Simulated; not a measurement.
Cd2TeSe under changes of volume

One of the cells (32.025 Å³/atom); the others are scaled copies at fixed shape and fractional positions:

```
Te Cd Se
1.0
     4.49985    0.00000    0.00000
     0.00000    4.49985    0.00000
     0.00000    0.00000    6.32643
Te Cd Se
1 2 1
Direct
  0.00000 0.00000 0.50000
  0.00000 0.50000 0.23232
  0.50000 0.00000 0.76768
  0.50000 0.50000 0.00000
```

The cell comes from a database or a generator and needn't be the stable form of this composition.

- Program: an electronic-structure code
- Functional: LDA
- Potentials or basis: all-electron LAPW, scalar-relativistic
- Cutoff: 239 eV (chosen from the basis error)
- Basis error allowed: 0.002 eV/atom
- k mesh: 6 × 6 × 4
- Occupations: fermi-dirac, width 0.05 eV
- Spin: no spin polarisation

```csv
volume (Å³/atom),energy over the lowest point (meV/atom),pressure (GPa),largest force (eV/Å)
30.104,0.00,-0.3,0.004
30.744,3.24,-1.3,0.014
31.385,?,?,?
32.025,20.60,-3.0,0.032
32.666,33.90,-3.7,0.038
33.306,49.78,-4.3,0.044
33.947,67.95,-4.8,0.049
```

Q: What does the run at 31.385 Å³/atom give?

A: Energy over the lowest point 10.26 meV/atom; pressure -2.2 GPa; largest force 0.024 eV/Å.

Worked out: A Birch-Murnaghan fit of order 3 (a polynomial in V^(-2/3)) to the other rows has its minimum at 29.93 Å³/atom, just outside them, with B0 = V·E''(V) = 52 GPa and B' = 4.9 at fixed shape and positions, which overstates the stiffness. It gives 10.26 meV/atom at 31.385 Å³/atom, against the run's 10.26, and -dE/dV = -2.2 GPa, against -2.2.

Energies are extrapolated to zero smearing.

Cost: 7 timed runs behind this (LDA single point; inputs of 4 atoms) took 59 to 70 s of wall time each (median 63 s), on 2 threads of Intel Xeon at 2.5 GHz (Skylake/Cascade Lake). Launch command: `dft run input.yaml --threads 2 --pin off --max-ram 6144MiB --backend cpu --events-out ev --progress --plain --runs-dir out`. The hosts were shared with other jobs. The program was a development build.
